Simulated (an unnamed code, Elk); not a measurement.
**Core-level binding energy of Se in PtSe₂**

```yaml
crystal:
  lattice:
    - [3.72400, 0.00000, 0.00000]
    - [-1.86200, 3.22508, 0.00000]
    - [0.00000, 0.00000, 5.06200]
  atoms:
    - { symbol: Pt, position: [0.00000, 0.00000, 0.00000] }
    - { symbol: Se, position: [0.33333, 0.66667, 0.25000] }
    - { symbol: Se, position: [0.66667, 0.33333, 0.75000] }
```

The cell is entry 9009117 of the Crystallography Open Database, unrelaxed; the entry departs somewhat from later or room-temperature determinations.

Computed with Elk 11.2.3 (with local patches); functional PBE, scalar-relativistic. Settings: a Γ-centred 8×8×5 k mesh, Fermi–Dirac smearing of 0.082 eV, R·Kmax = 7, lmax = 8, sphere radii Pt 2.41, Se 2.06 bohr, no spin polarisation. Methods: all-electron APW+lo with Dirac cores.

Spin–orbit coupling is left out of the bands (the Dirac cores keep it), which matters for the heavy atoms. Elk's basis wasn't converged run by run.

Part or all of an electron is taken from a core state of atom 2 (Se) and put into the lowest empty bands, so the cell stays neutral. The hole repeats at 3.7 Å and is shared by both spins, which makes its energy higher than that of a spin-polarised hole, most of all for deep s shells.

PAW puts the pressure of this cell at 7.31 GPa.

| hole | ground-state level below the Fermi level (eV) | ΔE per electron (eV) | level below the new Fermi level (eV) | valence charge drawn into the sphere (e) |
| --- | --- | --- | --- | --- |
| 0.50 in 3p3/2 | 146.42 | 149.70 | ? | ? |
| 0.75 in 3p3/2 | 146.42 | 151.32 | 156.24 | 0.675 |
| 1.00 in 3p3/2 | 146.42 | 152.98 | 159.65 | 0.899 |

**Question.** Give the missing entry: row "0.50 in 3p3/2", column "level below the new Fermi level (eV)".

**Answer.** 152.92.

**Question.** Give the missing entry: row "0.50 in 3p3/2", column "valence charge drawn into the sphere (e)".

**Answer.** 0.449.

**Question.** Which two entries should agree by Slater's transition-state argument, and do they?

**Answer.** The level at half a hole and the energy of the whole hole: 152.92 against 152.98 eV, a difference of -0.06 eV. The whole hole costs 6.6 eV more than the depth of the ground-state level.

**Question.** What does the unnamed code give on PAW files with a hole dataset, in the same cell and mesh (cutoff 420 eV, files made under PBE, valence without spin)?

**Answer.** 3d 54.32 eV, 2p 1441.08 eV, 3p 154.56 eV. For p, d and f shells these are weighted means of the spin–orbit lines, which lie above the line of higher j. The two programs treat the hole's spin and the core's relativity in different ways, so their absolute values needn't agree.

Wall-clock times with 3 atoms in the input: unnamed code (2 runs), 11 to 19 s each. They ran on one thread of Intel Xeon Platinum 8375C (Ice Lake). The times give a sense of scale. The hosts were shared with other jobs. The unnamed code was a development build.
